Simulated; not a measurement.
CsAu: frozen-core PAW against all-electron methods

```yaml
crystal:
  lattice:
    - [4.30058, 0.00000, 0.00000]
    - [0.00000, 4.30058, 0.00000]
    - [0.00000, 0.00000, 4.25800]
  atoms:
    - { symbol: Cs, position: [0.50000, 0.50000, 0.50000] }
    - { symbol: Au, position: [0.00000, 0.00000, 0.00000] }
```

Atom numbers follow the list: Cs1, Au2.

Structure: COD 1517937, as refined from experiment and not relaxed. The listed cell was then made from it by scaling, straining or moving an atom.

No spin–orbit coupling, which matters for the heavy atoms here.

All numbers are computed: DFT, PBEsol, PAW with the program's default frozen-core files, scalar-relativistic; DFT, PBEsol, all-electron PAW with datasets made for the crystal, scalar-relativistic; DFT, PBEsol, all-electron LAPW, scalar-relativistic.

For PAW: a Γ-centred 10×10×10 k mesh, Fermi–Dirac smearing of 0.05 eV, cutoff 420 eV, no spin polarisation; the PAW files were made with PBE, and the program remakes their frozen cores for this functional. The crystal-made all-electron datasets (AE datasets) take a cutoff of 240 eV at this cell. LAPW targets a basis error of 0.5 meV/atom. The runs share mesh, smearing and spin set-up. Plane-wave (PAW) pressures include the program's estimate of the Pulay term.

Stress and pressure are positive in compression.

The change that made this cell: equal xx and yy strain of +1 %.

No spin–orbit coupling: at heavy atoms the gradients can be off by tens of per cent for that reason.

| quantity | PAW | AE datasets | LAPW |
| --- | --- | --- | --- |
| pressure (GPa) | -1.05 | -1.05 | -1.05 |
| stress xx (GPa) | -1.09 | -1.09 | -1.09 |
| stress zz (GPa) | -0.97 | -0.97 | -0.97 |
| band gap (eV) | 0.913 | 0.915 | 0.915 |
| field gradient Vzz at Cs1 (10²¹ V/m²) | 0.44 | 0.44 | – |
| field gradient Vzz at Au2 (10²¹ V/m²) | -0.42 | -0.43 | – |

Run times: 3 timed runs behind this (inputs of 2 atoms) took 13 to 40 s of wall time each, on one thread of Arm Neoverse V2. Launch command: `dft run input.yaml --threads 1 --pin off --max-ram 3072MiB --backend cpu --events-out ev --progress --plain --runs-dir out`. The hosts were shared, so the times are rough. The program was a development build.
